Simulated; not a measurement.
**Ga on an Al site in AlP**

Method: DFT PBE, scalar-relativistic, plane waves, PAW. Run with 420 eV cutoff, 2×2×2 k-mesh, shifted by half a step, Gaussian smearing of 0.01 eV, collinear spin in charge +1, -1 alone.

Host crystal, relaxed:

```cif
data_structure
_symmetry_space_group_name_H-M 'P 1'
_symmetry_Int_Tables_number 1
_cell_length_a 3.8876
_cell_length_b 3.8876
_cell_length_c 6.3808
_cell_angle_alpha 90.000
_cell_angle_beta 90.000
_cell_angle_gamma 120.000
_cell_volume 83.52
loop_
_atom_site_label
_atom_site_type_symbol
_atom_site_fract_x
_atom_site_fract_y
_atom_site_fract_z
_atom_site_occupancy
Al1 Al 0.33333 0.66667 0.00005 1
Al2 Al 0.66667 0.33333 0.50005 1
P1 P 0.33333 0.66667 0.37495 1
P2 P 0.66667 0.33333 0.87495 1
```

Supercell of 48 atoms, rows in host cell vectors: -2 0 -1; 2 2 -1; 0 -2 -1. Atoms relax at the host's cell, keeping the symmetry that the supercell leaves at the site. The cell is small, so energies carry finite-size errors of tenths of an eV. The host's Kohn–Sham gap is 1.96 eV.

Starting moments were lost in some runs.

Defect: Ga on an Al site at (0.333, 0.667, 0.000) of the host cell, charge +1.

Problem. Give the relaxed supercell.

Solution.
```
Ga Al P
1.0
    -7.77524    0.00000   -6.38084
     3.88762    6.73356   -6.38084
     3.88762   -6.73356   -6.38084
Ga Al P
1 23 24
Direct
  0.83275 0.49942 0.66608
  0.49980 0.16646 0.33313
  0.66657 0.33303 0.99969
  0.16635 0.33324 0.49970
  0.66636 0.83302 0.49991
  0.33313 0.49983 0.16650
  0.99969 0.16653 0.83315
  0.83317 0.99984 0.16646
  0.49986 0.66648 0.83302
  0.33317 0.99980 0.66650
  0.99982 0.66635 0.33319
  0.16652 0.83319 0.99986
  0.49964 0.33315 0.66666
  0.16654 0.99987 0.33324
  0.33321 0.16657 0.99987
  0.83333 0.16631 0.49982
  0.33314 0.66652 0.49988
  0.99986 0.33322 0.16647
  0.66655 0.99980 0.83319
  0.49990 0.83321 0.16654
  0.16652 0.49998 0.83327
  0.99993 0.83319 0.66665
  0.66648 0.50000 0.33298
  0.83331 0.66660 0.99985
  0.70809 0.37475 0.54142
  0.37517 0.04184 0.20851
  0.54188 0.20844 0.87516
  0.04183 0.20855 0.37511
  0.54177 0.70850 0.37521
  0.20854 0.37520 0.04186
  0.87517 0.04186 0.70854
  0.70853 0.87519 0.04187
  0.37519 0.54188 0.70850
  0.20853 0.87521 0.54186
  0.87521 0.54184 0.20853
  0.04188 0.70855 0.87522
  0.37509 0.20856 0.54187
  0.04183 0.87518 0.20865
  0.20851 0.04198 0.87517
  0.70853 0.04176 0.37523
  0.20851 0.54189 0.37522
  0.87522 0.20855 0.04184
  0.54189 0.87518 0.70855
  0.37532 0.70850 0.04185
  0.04203 0.37519 0.70858
  0.87525 0.70869 0.54185
  0.54190 0.37520 0.20842
  0.70852 0.54191 0.87536
```
Around the defect: 4 P at 2.39 Å. The run ended with a moment of 0.00 μB, which may not be the ground spin state.

Wall-clock times with 48 atoms in the input, where recorded: PBE single point, 4.6 s on 4 threads of Intel Xeon 6975P-C (Granite Rapids); PBE relaxation (3 runs), 35 s to 2.2 min each on 4 threads of Arm Neoverse V1. Launch command: `dft run input.yaml --threads 4 --pin off --max-ram 6144MiB --backend cpu --events-out ev --progress --plain --runs-dir out`. This isn't a like-for-like benchmark. The machines were shared, so the times are rough. The program was a development build.
